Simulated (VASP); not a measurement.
A run of VASP 6.6.1 is set up as follows.

File INCAR:

```
  PREC = Accurate
  ENCUT = 520
  EDIFF = 1E-7
  ISMEAR = -1
  SIGMA = 0.05
  LREAL = False
  LASPH = True
  NELM = 100
  ALGO = Normal
  ISIF = 2
  LWAVE = False
  LCHARG = False
  GGA = PE
  NBANDS = 11
```

KPOINTS

```
regular mesh
0
Gamma
  8 8 8
```

POSCAR

```
AlP
1.0
    0.0000000000      2.7255000000      2.7255000000
    2.7255000000      0.0000000000      2.7255000000
    2.7255000000      2.7255000000      0.0000000000
P Al
1 1
Direct
    0.7675500000      0.7486220000      0.7309210000
    0.0038790000     -0.0087620000     -0.0015100000
```

Potentials or basis: VASP PAW PBE potentials, release 64 (P, Al).

Launch:

```sh
$ cat potpaw_PBE.64/P/POTCAR potpaw_PBE.64/Al/POTCAR > POTCAR
$ mpirun -np 1 vasp_std > vasp.out
```

Task: What does it give for the band gap on the k mesh?

Result: 1.39 eV, indirect (least direct gap 3.18 eV).

Task: Estimate the largest force.

Result: 0.697 eV/Å.

Stress tensor (GPa, compression positive):
```
 2.83  2.05 -0.51
 2.05  2.86 -1.03
-0.51 -1.03  2.68
```

A k mesh can miss the band edges.

Time and hardware: the PBE single point behind this (2 atoms in its input) took 69 s on one MPI rank of AMD EPYC 9R45 (Zen 5). The host was shared, so the time is rough.
